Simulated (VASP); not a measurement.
Write the native input for VASP 6.6.1 that does the following.

```yaml
Task: single point
Functional: PBEsol
Potentials_or_basis: VASP PAW PBE potentials, release 64 (Al, Ga_d, As)
Cutoff: 520 eV
k_mesh: 6 × 6 × 6
Occupations: gaussian, width 0.1 eV
Spin: no spin polarisation
Dipole_correction: no
Further_INCAR_settings: ALGO = Normal; EDIFF = 1e-06; NBANDS = 21
```

The structure of AlGaAs2 lies in POSCAR:

```
AlGaAs2
1.0
    2.0056614335      1.1579691685      6.5458783057
   -2.0056614335      1.1579691685      6.5458783057
    0.0000000000     -2.3159383371      6.5458783057
Al Ga As
1 1 2
Direct
    0.9997588800      0.9997588800      0.9997588800
    0.5001289500      0.5001289500      0.5001289500
    0.1248442400      0.1248442400      0.1248442400
    0.6252689300      0.6252689300      0.6252689300
```

The cell comes from a database or a generator and needn't be the stable form of this composition.

One way to write it, as run:

INCAR

```
PREC = Accurate ; ENCUT = 520
EDIFF = 1E-6 ; ISMEAR = 0
SIGMA = 0.1 ; LREAL = False
LASPH = True ; NELM = 100
ALGO = Normal ; ISIF = 2
LWAVE = False ; LCHARG = True
GGA = PS ; LELF = True
LVHAR = True ; NBANDS = 21
```

KPOINTS

```
Automatic mesh
0
Gamma
  6 6 6
```

Potentials or basis: VASP PAW PBE potentials, release 64 (Al, Ga_d, As).

The run is started by

```sh
$ cat potpaw_PBE.64/Al/POTCAR potpaw_PBE.64/Ga_d/POTCAR potpaw_PBE.64/As/POTCAR > POTCAR
$ mpirun -np 1 vasp_std > vasp.out
```

It gave:

```json
{
  "Pressure": "0.1 GPa",
  "Largest force": "0.046 eV/Å",
  "Band gap on the k mesh": "0.82 eV, direct"
}
```

Caveat: the PAW data sets were made with another functional, which shifts forces and pressure a little.

Wall time 3.7 min on 1 thread of Intel(R) Xeon(R) Platinum 8488C (Sapphire Rapids), with other jobs on the host, peak memory 0.41 GiB.
